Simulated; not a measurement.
# NbN: the change of energy less free atoms and pressure with volume per atom

All results are calculated. Periodic Kohn-Sham DFT of a crystal at fixed atoms; pressure and stress are positive in compression; the energy is the free energy less that of spherical unpolarised free atoms; site moments are those in the method's own spheres, positive along +z.

Cell of the first row (space group P6_3/mmc, No. 194):
```
cell vectors (Å)
   2.9064     0.0000     0.0000
  -1.4532     2.5170     0.0000
   0.0000     0.0000     5.4249
atoms (fractions of the cell vectors)
Nb  0.33333  0.66667  0.25000
Nb  0.66667  0.33333  0.75000
N   0.00000  0.00000  0.00000
N   0.00000  0.00000  0.50000
```

Settings of every row: method all-electron LAPW; functional PBE; relativity scalar; k mesh 14x14x7; filling fermi-dirac; smearing width 0.05 eV; basis error target 0.5 meV/atom; nucleus gaussian.

Atom start moment: 0 on all atoms.

| row | volume per atom (Å³) | energy less free atoms (eV/atom) | pressure (GPa) |
| --- | --- | --- | --- |
| 1 | 9.922 | -10.3311 | 29.327 |
| 2 | 10.133 | -10.3638 | 20.501 |
| 3 | 10.344 | -10.3855 | 12.56 |
| 4 | 10.449 | -10.3925 | 8.894 |
| 5 | 10.555 | -10.3972 | 5.415 |
| 6 | 10.661 | -10.3997 | 2.115 |
| 7 | 10.766 | -10.4001 | -1.015 |
| 8 | 10.977 | -10.3949 | -6.801 |
| 9 | 11.188 | ? | ? |

Question: what energy less free atoms and pressure should row 9 give?

Worked fit of energy less free atoms. Take u = (V_r/V)^(2/3) − 1 with V_r = 10.502 Å³ an atom, which is twice the finite (Eulerian) strain; such expansions in the strain, on which the Birch-Murnaghan equation of state is built, carry the rest volume and the bulk modulus. The shown rows have u = 0.0386, 0.02413, 0.01016, 0.00338, -0.00335, -0.00997, -0.01642, -0.02906. Least squares give energy less free atoms = −10.39515 + 0.7022 × u + 24.603 × u² + 5.1 × u³ eV/atom; a parabola predicts inner rows, each left out in turn, worse (root mean square 5.8e-05 against 3.2e-05 eV/atom). All shown rows lie on it to the printed digit. Its lowest point lies at u = -0.0143, or V = 10.73 Å³ an atom, and the curvature there gives the bulk modulus at fixed shape and fractions, B = (4/9)(1 + u)² E″(u)/V = 314 GPa. Letting shape and atoms relax would as a rule lower it, by much in layered, chain or molecular crystals. The withheld row has u = -0.04131, so the fit gives −10.39515 + 0.7022 × (-0.04131) + 24.603 × (-0.04131)² + 5.1 × (-0.04131)³ = -10.3825 eV/atom.

The calculation gave -10.3824 eV/atom. The fit lies 0.0001 eV/atom (0.14 % of the column's range) below it, one unit of the last digit. This row lies beyond the range of the fit.

Worked fit of pressure. Take u = (V_r/V)^(2/3) − 1 with V_r = 10.502 Å³ an atom, which is twice the finite (Eulerian) strain; such expansions in the strain, on which the Birch-Murnaghan equation of state is built, carry the rest volume and the bulk modulus. The shown rows have u = 0.0386, 0.02413, 0.01016, 0.00338, -0.00335, -0.00997, -0.01642, -0.02906. Least squares give pressure = 7.1365 + 520.158 × u + 1411.81 × u² GPa; a straight line predicts inner rows, each left out in turn, worse (root mean square 0.49 against 0.017 GPa). The rows lie off it by 0.009, -0.009, -0.007, -0.017, 0.005, 0.024, 0.009, -0.014 (root mean square 0.013 GPa). The pressure vanishes at u = -0.0143, or V = 10.73 Å³ an atom, and there the bulk modulus at fixed shape and fractions is B = −V dP/dV = (2/3)(1 + u) dP/du = 315 GPa. Letting shape and atoms relax would as a rule lower it, by much in layered, chain or molecular crystals. The withheld row has u = -0.04131, so the fit gives 7.1365 + 520.158 × (-0.04131) + 1411.81 × (-0.04131)² = -11.942 GPa.

The calculation gave -12.006 GPa. The fit lies 0.064 GPa (0.15 % of the column's range) above it; its largest miss of a shown row is 0.024 GPa. This row lies beyond the range of the fit.

Cost: 9 timed runs behind this (inputs of 4 atoms) took 37 s to 1.7 min of wall time each (median 69 s), on one thread of various Arm Neoverse and Intel Xeon processors. Launch command: `dft run input.yaml --threads 1 --pin off --max-ram 4096MiB --backend cpu --events-out ev --progress --plain --runs-dir out`. The hosts were shared, and the program was a development build.
